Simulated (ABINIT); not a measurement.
The system is MnPt3.

```xyz
4
Lattice="3.9000 0.0000 0.0000 0.0000 3.9000 0.0000 0.0000 0.0000 3.9000" Properties=species:S:1:pos:R:3 pbc="T T T"
Pt    1.9500    1.9500    0.0000
Pt    1.9500    0.0000    1.9500
Pt    0.0000    1.9500    1.9500
Mn    0.0000    0.0000    0.0000
```

Base run:

| Quantity | Value |
| --- | --- |
| Program | ABINIT 10.8.3 (patched build) |
| Functional | LDA |
| Potentials or basis | PseudoDojo NC SR LDA v0.4.1 standard |
| Cutoff | 1252 eV |
| k mesh | 5 × 5 × 5 |
| Occupations | fermi-dirac, width 0.05 eV |
| Spin | collinear spin, ferromagnetic start |
| Starting moments | [0.0, 0.0, 0.0, 4.0] μB |

Its results: pressure -11.2 GPa; net moment 4.08 μB per cell; site moments Pt +0.14; Mn +3.45 μB.

Problem. The run is repeated on the same cell with these changes: k mesh from 5 × 5 × 5 to 10 × 10 × 10, shifted; occupations from fermi-dirac, width 0.05 eV to fermi-dirac, width 0.2 eV. What comes out?

Solution. Pressure -10.8 GPa; net moment 4.06 μB per cell; site moments Pt +0.14; Mn +3.42 μB.

Not every run made on this cell is shown here.

Of two timed runs behind this (inputs of 4 atoms), the shorter needed 64 s of wall time and the longer 12 min, on 4 MPI ranks of Arm Neoverse V2 or Intel Xeon 6975P-C (Granite Rapids). Among them: LDA single point, 64 s. The hosts were shared with other jobs, which can slow a run.
